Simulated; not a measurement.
Input and command of a plane-wave DFT calculation:

```yaml
crystal:
  lattice:
    - [0.0, 3.4104461635, 3.4104461635]
    - [3.4104461635, 0.0, 3.4104461635]
    - [3.4104461635, 3.4104461635, 0.0]
  atoms:
    - { symbol: Hf, position: [0.5, 0.5, 0.5] }
    - { symbol: Hf, position: [0.75, 0.75, 0.75] }
    - { symbol: Co, position: [0.125, 0.125, 0.125], spin: 0.72 }
    - { symbol: Co, position: [0.625, 0.125, 0.125], spin: 0.72 }
    - { symbol: Co, position: [0.125, 0.125, 0.625], spin: 0.72 }
    - { symbol: Co, position: [0.125, 0.625, 0.125], spin: 0.72 }
basis:
  ecutwfc: 420
kpoints:
  mp_grid: { grid: [10, 10, 10] }
hamiltonian:
  xc: pbe
scf:
  occupations: { method: gaussian, width: 0.1 }
output:
  forces: true
  stress: true
  eigenvalues: true
  populations: true
  write_density: true
  write_potential: true
  elf: true
  volumetric_format: npy
magnetization:
  spin_polarized: true
relax:
  adjacent_minimum: "off"
  f_tol: 0.01
  max_steps: 60
  cell: { stress_tol: 0.1 }
```

```bash
dft run input.yaml --threads 1 --pin off --max-ram 2560MiB --backend cpu --events-out ev --progress --plain --runs-dir out
```

Processor: AMD EPYC 7R43 64-Core Processor (Zen 3), 1 thread, on a host shared with other jobs.

**Question.** Estimate time, memory and problem size.

**Answer.** About 5.6 min on 1 thread of AMD EPYC 7R43 64-Core Processor (Zen 3), with other jobs on the host, peak memory 0.77 GiB. It solves 74 bands at 47 k points (the mesh reduced by the symmetry that the task leaves, which can be less than the crystal's) with about 1639 plane waves (on the last cell), in 58 SCF iterations over 4 ionic steps.
